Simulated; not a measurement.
# Ge2Mo (I4/mmm): reference runs

Aim: a first look at Ge2Mo with PBE, on the cell as given and on a disturbed one.

Program: an electronic-structure code. These are calculated values, not measurements. Logs are shortened: lines on timing, memory, paths and dates and some standing lists are left out, and cuts for length are marked.

### 1 Starting point

It takes space group I4/mmm (No. 139, tetragonal). The conventional cell has a = 3.320 Å, b = 3.320 Å, c = 8.186 Å, α = 90.00°, β = 90.00°, γ = 90.00°. Around Mo (site symmetry 4/mmm) lie 10 Ge at 2.70 to 2.77 Å. Ge (site symmetry 4mm) has 5 Ge at 2.65 to 2.76 Å and 5 Mo at 2.70 to 2.77 Å as nearest neighbours.

The cell comes from a database or a generator and needn't be the stable form of this composition.

### 2 Single point, PBE

File input.yaml:

```yaml
crystal:
  lattice:
    - [-1.6600964644, 1.6600964644, 4.0931896642]
    - [1.6600964644, -1.6600964644, 4.0931896642]
    - [1.6600964644, 1.6600964644, -4.0931896642]
  atoms:
    - { symbol: Mo, position: [0.0, 0.0, 0.0] }
    - { symbol: Ge, position: [0.33832571, 0.33832571, 0.0] }
    - { symbol: Ge, position: [0.66167429, 0.66167429, 0.0] }
hamiltonian:
  xc: pbe
  pseudopotentials: { kind: paw }
kpoints:
  mp_grid: { grid: [11, 11, 11] }
scf:
  occupations: { method: fermi_dirac, width: 0.05 }
output:
  forces: true
  stress: true
  eigenvalues: true
```

Potentials or basis: built-in PAW.

Run with:

```console
$ dft run input.yaml --threads 2 --pin off --max-ram 5120MiB --backend cpu --events-out ev --progress --plain --runs-dir out
```

The log of the run:

```text
Warning: RAYON_NUM_THREADS=2 ignored (pool sized by the plan → 2); use --threads N
basis.fft_grid_basis auto: the FFT boxes are laid along the combinations [[1, 0, 1], [0, 1, 1], [0, 0, 1]] of the cell's own vectors, 3.320, 3.320 and 4.719 Å long. The dense box has 24×24×32 points. Along the cell's own vectors, as sized, it would have 32×32×32, 1.78 times as many. Of the 16 symmetry operations that the crystal satisfies within crystal.symmetry.tolerance (time reversal apart; of a slab, those that keep its plane) the dense box along the cell's own vectors carries 16, and the one as laid loses 12 of those. basis.fft_grid_basis: typed keeps the cell's own vectors: state it where this run's energies or levels are differenced outside the engine with another run's, or held beside a run that keeps those vectors.
Engine: dft, aarch64-unknown-linux-gnu
Pseudopotentials: kind: paw
Pseudopotential: Mo, paw, valence charge 14, recommended cutoff 420 eV (normal), Mo.paw
Pseudopotential: Ge, paw, valence charge 14, recommended cutoff 420 eV (normal), Ge.paw
Functional definition: PBE
  parameter kappa = 0.804
  parameter beta = 0.06672455060314922
  exchange = pbe_x(kappa = kappa, mu = beta*pi^2/3)
  correlation = pbe_c(beta = beta)
Crystal: 3 atoms, lattice volume = 45.122 Å³
Basis set: ecut = 420 eV, 897 PW (Γ), FFT grids on a1+a3, a2+a3, a3, exchange–correlation on 48×48×64 points (8 copies of the dense FFT grid, shifted against one another)
Bands: 26, of which v1, the nominal top of the filled ones, is band 21 counted from 1 (20 counted from 0)
Symmetry: 16 space group operations
Space group: I4/mmm (ITA 139), of the structure as read, at distance tolerance 3.6e-5 Å
k-points: 126 of 1331
Non-local potential: Mo, projectors of the file, l = 0: 3, l = 1: 2, l = 2: 2, l = 3: 1
Non-local potential: Ge, projectors of the file, l = 0: 2, l = 1: 2, l = 2: 3, l = 3: 1
PAW form: soft (Blöchl's): semilocal exchange-correlation on the pseudo side does not see the compensation charge
PAW one-centre angular grid: Mo, 590 points (default); XC on 64 Gauss nodes
PAW one-centre angular grid: Ge, 590 points (default); XC on 64 Gauss nodes
Initial density: superposition of atomic densities (neutral atoms: chi_scale 0, normalization atom), corrected by the library's trained network
Initial wavefunctions: pseudopotential atomic-orbital guess
Functional: x = pbe(κ = 0.804, μ = 0.2195149727645171), c = pbe(β = 0.06672455060314922)
SCF iter   1: F=—  HF=-13546.394646 eV  |F-HF|=—  |Δ(HF+E_count)|=         —  Δρ=2.98e-3  dr2=2.36e-3  ethr=1.77e-3  ⟨swp⟩=5.8  Hψ=13233  notcnv=0
preconditioner: auto → Kerker (q_TF=auto, 2.696 Å⁻¹)  [metal: Δε(μ)=0.035 eV  Ē_g=19.657 eV  σ=0.050 eV  W_gap=0.17  n_scr=14 (ndim 8)  ℏωp=32.2 eV  f_vac=0.000  D(μ)=0.73/eV (n_scr^D=2)]
SCF iter   2: F=—  HF=-13546.395985 eV  |F-HF|=—  |Δ(HF+E_count)|=   1.34e-3  Δρ=1.66e-3  dr2=5.80e-4  ethr=5.63e-6  ⟨swp⟩=1.8  Hψ=4940  notcnv=0
SCF iter   3: F=—  HF=-13546.396195 eV  |F-HF|=—  |Δ(HF+E_count)|=   2.09e-4  Δρ=4.28e-4  dr2=1.00e-4  ethr=1.38e-6  ⟨swp⟩=2.8  Hψ=5869  notcnv=0
SCF iter   4: F=—  HF=-13546.396179 eV  |F-HF|=—  |Δ(HF+E_count)|=   1.54e-5  Δρ=1.10e-4  dr2=5.67e-6  ethr=2.38e-7  ⟨swp⟩=2.0  Hψ=5298  notcnv=0
SCF iter   5: F=—  HF=-13546.396157 eV  |F-HF|=—  |Δ(HF+E_count)|=   2.24e-5  Δρ=4.91e-5  dr2=6.84e-7  ethr=1.35e-8  ⟨swp⟩=2.0  Hψ=5224  notcnv=0
SCF iter   6: F=-13546.396157 eV  HF=-13546.396157 eV  |F-HF|=5.86e-9  |Δ(HF+E_count)|=   1.15e-7  Δρ=1.25e-5  dr2=3.74e-8  ethr=2.38e-10  ⟨swp⟩=5.7  Hψ=13573  notcnv=0
SCF 1 converged in 6 iterations: F = -13546.396157 eV  dr2 = 3.74e-8
SCF converged after 6 iterations
Free energy (F): -13546.396157 eV
Harris-Foulkes:  -13546.396157 eV  (|F-HF|=5.86e-9)
Internal energy: -13546.390171 eV  (E = F + TS)
E sigma→0 (E₀):  -13546.393164 eV
Entropy (-TS):   -0.005986 eV (-1.995 meV/atom)
Fermi energy:    17.036646 eV
--- Per-component energies (eV) ---
  E_band       = -173.681535
  E_kinetic    = 668.868087
  E_local      = -4655.671036  (includes V_loc(G=0)·N_el)
  E_nonlocal   = 981.382378
  E_hartree    = 1982.347621
  E_xc         = -337.281836
  E_vxc        = -361.988405  (∫ρ·V_xc dr)
  E_paw        = -7242.011411  (= ΣΔE_a)
  E_vpaw       = -770.970859  (= ΣTr[D̂ρ^β])
  E_aug_tail   = 0.000678  (compensation charges beyond the density's cutoff)
  E_ewald      = -4944.024653
  E_smearing   = -0.005986  (= −TS)
  E_closure    = -0.000000  (closes the sum)
  Σ components = -13546.396157   (vs F -13546.396157, Δ=0.00e0)
--- Forces (eV/Å), atoms counted from 1 ---
  atom   1  Mo     0.00000000     0.00000000     0.00000000
  atom   2  Ge     0.00000000    -0.00000000    -0.10522498
  atom   3  Ge     0.00000000    -0.00000000     0.10522498
  max |Σ_I F_I| component: 4.86e-17 eV/Å
--- Stress (GPa, compression-positive) ---
        3.147811       0.000000       0.000000
        0.000000       3.147811      -0.000000
        0.000000      -0.000000       5.367360
  P = ⅓ Tr σ = 3.8877 GPa (38.877 kbar)
--- Band table (eV; the first three rows and the last of 126) ---
  k-point 0: bands = ["-43.7886", "-17.9038", "-17.8696", "-17.8696", "-7.6434", "-7.6413", "-7.6247", "-7.5960", "-7.5960", "-7.5611", "-7.5560", "-7.5560", "-7.5552", "-7.5103", "3.5253", "11.1347", "12.4180", "14.4393", "14.7278", "14.7278", "17.4316", "19.8401", "20.6522", "20.6684", "20.6684", "21.9360"]
  k-point 1: bands = ["-43.7869", "-17.9009", "-17.8827", "-17.8813", "-7.6466", "-7.6359", "-7.6265", "-7.6001", "-7.5952", "-7.5642", "-7.5596", "-7.5558", "-7.5454", "-7.5077", "3.7634", "11.3417", "11.9964", "14.2689", "14.4887", "15.3581", "16.6577", "18.9386", "20.1215", "20.7171", "21.0543", "21.1881"]
  k-point 2: bands = ["-43.7822", "-17.9168", "-17.9127", "-17.8936", "-7.6632", "-7.6253", "-7.6246", "-7.6068", "-7.5897", "-7.5683", "-7.5662", "-7.5465", "-7.5369", "-7.4992", "4.4508", "11.3954", "11.7943", "13.2754", "14.6626", "15.1885", "16.0283", "18.3501", "20.0989", "20.6904", "20.8028", "21.0697"]
  k-point 125: bands = ["-43.7875", "-17.9132", "-17.8833", "-17.8683", "-7.7025", "-7.6515", "-7.6446", "-7.6370", "-7.6365", "-7.5469", "-7.5173", "-7.5170", "-7.5114", "-7.4911", "5.3634", "6.7814", "13.9771", "15.1464", "16.2466", "16.3542", "16.5740", "16.7425", "17.9536", "20.5780", "21.6363", "24.2841"]
```

Run time: 3.5 s. Hardware: 2 threads of Arm Neoverse V1, shared host; peak memory 0.4 GiB.

Results:

- Free energy: -13546.3962 eV
- Pressure: 3.9 GPa
- Largest force: 0.105 eV/Å
- Band gap on the k mesh: none (metal or under the smearing width)

Forces on the atoms (eV/Å):
```
Mo   0.000  0.000  0.000
Ge   0.000  0.000 -0.105
Ge   0.000  0.000  0.105
```

Levels at points of the mesh, in eV from the Fermi level:
```csv
k point,band 19,band 20,band 21,band 22,band 23,band 24
"(0.00, 0.00, 0.00)",-2.31,-2.31,0.39,2.80,3.62,3.63
```

### 3 Single point, PBE (atoms moved at random, drawn with an rms of 0.05 Å)

input.yaml: that of step 2 with these lines changed.

```diff
@@ -6,5 +6,5 @@
   atoms:
-    - { symbol: Mo, position: [0.0, 0.0, 0.0] }
-    - { symbol: Ge, position: [0.33832571, 0.33832571, 0.0] }
-    - { symbol: Ge, position: [0.66167429, 0.66167429, 0.0] }
+    - { symbol: Mo, position: [0.016343, -0.00538, 0.007671] }
+    - { symbol: Ge, position: [0.331691, 0.326002, -0.017636] }
+    - { symbol: Ge, position: [0.663636, 0.665488, 0.009985] }
 hamiltonian:
```

Potentials or basis: built-in PAW.

Run with:

```console
$ dft run input.yaml --threads 2 --pin off --max-ram 5120MiB --backend cpu --events-out ev --progress --plain --runs-dir out
```

The log of the run:

```text
Warning: RAYON_NUM_THREADS=2 ignored (pool sized by the plan → 2); use --threads N
basis.fft_grid_basis auto: the FFT boxes are laid along the combinations [[1, 0, 1], [0, 1, 1], [0, 0, 1]] of the cell's own vectors, 3.320, 3.320 and 4.719 Å long. The dense box has 24×24×32 points. Along the cell's own vectors, as sized, it would have 32×32×32, 1.78 times as many. basis.fft_grid_basis: typed keeps the cell's own vectors: state it where this run's energies or levels are differenced outside the engine with another run's, or held beside a run that keeps those vectors.
[... 9 set-up lines as earlier in the session ...]
Crystal: 3 atoms, lattice volume = 45.122 Å³
Basis set: ecut = 420 eV, 897 PW (Γ), FFT grids on a1+a3, a2+a3, a3, exchange–correlation on 48×48×64 points (8 copies of the dense FFT grid, shifted against one another)
Bands: 26, of which v1, the nominal top of the filled ones, is band 21 counted from 1 (20 counted from 0)
Symmetry: 1 space group operations
Space group: P1 (ITA 1), of the structure as read, at distance tolerance 3.6e-5 Å
k-points: 666 of 1331 (time reversal used)
[... 8 set-up lines as earlier in the session ...]
SCF iter   1: F=—  HF=-13546.368309 eV  |F-HF|=—  |Δ(HF+E_count)|=         —  Δρ=2.95e-3  dr2=2.43e-3  ethr=1.77e-3  ⟨swp⟩=5.9  Hψ=69752  notcnv=0
preconditioner: auto → Kerker (q_TF=auto, 2.696 Å⁻¹)  [metal: Δε(μ)=0.003 eV  Ē_g=19.656 eV  σ=0.050 eV  W_gap=0.02  n_scr=14 (ndim 8)  ℏωp=32.2 eV  f_vac=0.000  D(μ)=0.71/eV (n_scr^D=2)]
SCF iter   2: F=—  HF=-13546.369657 eV  |F-HF|=—  |Δ(HF+E_count)|=   1.35e-3  Δρ=1.65e-3  dr2=6.15e-4  ethr=5.79e-6  ⟨swp⟩=1.8  Hψ=26295  notcnv=0
SCF iter   3: F=—  HF=-13546.369859 eV  |F-HF|=—  |Δ(HF+E_count)|=   2.02e-4  Δρ=4.36e-4  dr2=1.08e-4  ethr=1.46e-6  ⟨swp⟩=2.8  Hψ=30468  notcnv=0
SCF iter   4: F=—  HF=-13546.369842 eV  |F-HF|=—  |Δ(HF+E_count)|=   1.76e-5  Δρ=1.11e-4  dr2=5.58e-6  ethr=2.58e-7  ⟨swp⟩=2.0  Hψ=28141  notcnv=0
SCF iter   5: F=—  HF=-13546.369813 eV  |F-HF|=—  |Δ(HF+E_count)|=   2.87e-5  Δρ=5.09e-5  dr2=7.49e-7  ethr=1.33e-8  ⟨swp⟩=2.0  Hψ=27689  notcnv=0
SCF iter   6: F=-13546.369813 eV  HF=-13546.369813 eV  |F-HF|=2.67e-9  |Δ(HF+E_count)|=   1.14e-7  Δρ=1.23e-5  dr2=3.95e-8  ethr=2.38e-10  ⟨swp⟩=4.0  Hψ=77485  notcnv=0
SCF 1 converged in 6 iterations: F = -13546.369813 eV  dr2 = 3.95e-8
SCF converged after 6 iterations
Free energy (F): -13546.369813 eV
Harris-Foulkes:  -13546.369813 eV  (|F-HF|=2.67e-9)
Internal energy: -13546.364054 eV  (E = F + TS)
E sigma→0 (E₀):  -13546.366933 eV
Entropy (-TS):   -0.005759 eV (-1.920 meV/atom)
Fermi energy:    17.036281 eV
--- Per-component energies (eV) ---
  E_band       = -173.788463
  E_kinetic    = 669.030388
  E_local      = -4659.820580  (includes V_loc(G=0)·N_el)
  E_nonlocal   = 981.415264
  E_hartree    = 1984.295899
  E_xc         = -337.334465
  E_vxc        = -362.056660  (∫ρ·V_xc dr)
  E_paw        = -7242.004948  (= ΣΔE_a)
  E_vpaw       = -770.951199  (= ΣTr[D̂ρ^β])
  E_aug_tail   = 0.000667  (compensation charges beyond the density's cutoff)
  E_ewald      = -4941.946280
  E_smearing   = -0.005759  (= −TS)
  E_closure    = 0.000000  (closes the sum)
  Σ components = -13546.369813   (vs F -13546.369813, Δ=0.00e0)
--- Forces (eV/Å), atoms counted from 1 ---
  atom   1  Mo     0.12873056    -0.38911848    -0.21113538
  atom   2  Ge     0.22279175     0.33535076    -0.11518248
  atom   3  Ge    -0.35152500     0.05377453     0.32631534
  max |Σ_I F_I| component: 6.81e-6 eV/Å
--- Stress (GPa, compression-positive) ---
        3.584522       0.015048      -0.198903
        0.015048       3.539352       0.066318
       -0.198903       0.066318       5.907525
  P = ⅓ Tr σ = 4.3438 GPa (43.438 kbar)
--- Band table (eV; the first three rows and the last of 666) ---
  k-point 0: bands = ["-43.7860", "-17.9065", "-17.8703", "-17.8644", "-7.6479", "-7.6444", "-7.6313", "-7.5987", "-7.5962", "-7.5624", "-7.5607", "-7.5577", "-7.5549", "-7.5127", "3.5287", "11.1089", "12.4077", "14.4123", "14.7404", "14.7493", "17.4111", "19.8383", "20.5708", "20.6608", "20.7120", "21.8031"]
  k-point 1: bands = ["-43.7843", "-17.9068", "-17.8822", "-17.8743", "-7.6505", "-7.6392", "-7.6341", "-7.6005", "-7.5974", "-7.5667", "-7.5616", "-7.5561", "-7.5474", "-7.5102", "3.7667", "11.3126", "11.9934", "14.2795", "14.4690", "15.3720", "16.6381", "18.9527", "20.0984", "20.6468", "21.0774", "21.2120"]
  k-point 2: bands = ["-43.7796", "-17.9239", "-17.9138", "-17.8840", "-7.6665", "-7.6352", "-7.6277", "-7.6053", "-7.5941", "-7.5717", "-7.5651", "-7.5466", "-7.5392", "-7.5020", "4.4535", "11.3694", "11.7909", "13.2917", "14.6294", "15.1766", "16.0528", "18.3495", "20.0783", "20.6245", "20.8275", "21.0993"]
  k-point 665: bands = ["-43.7737", "-18.0057", "-17.9124", "-17.8765", "-7.6773", "-7.6511", "-7.6436", "-7.6188", "-7.5907", "-7.5605", "-7.5500", "-7.5262", "-7.5239", "-7.4993", "5.9711", "9.1558", "12.2577", "13.2659", "14.7229", "15.0492", "15.3362", "18.5489", "18.8417", "20.5043", "21.3731", "21.9228"]
```

Run time: 33 s. Hardware: 2 threads of Arm Neoverse V1, shared host; peak memory 0.9 GiB.

Results:

- Free energy: -13546.3698 eV
- Pressure: 4.3 GPa
- Largest force: 0.483 eV/Å
- Band gap on the k mesh: none (metal or under the smearing width)

Forces in eV/Å, atoms in the order of the input:
```
Mo   0.129 -0.389 -0.211
Ge   0.223  0.335 -0.115
Ge  -0.352  0.054  0.326
```

Stress tensor (GPa, compression positive):
```
 3.58  0.02 -0.20
 0.02  3.54  0.07
-0.20  0.07  5.91
```

Levels at points of the mesh, in eV from the Fermi level:
| k point | band 18 | band 19 | band 20 | band 21 | band 22 | band 23 | band 24 | band 25 |
| --- | --- | --- | --- | --- | --- | --- | --- | --- |
| (0.00, 0.00, 0.00) | -2.62 | -2.30 | -2.29 | 0.37 | 2.80 | 3.53 | 3.62 | 3.68 |
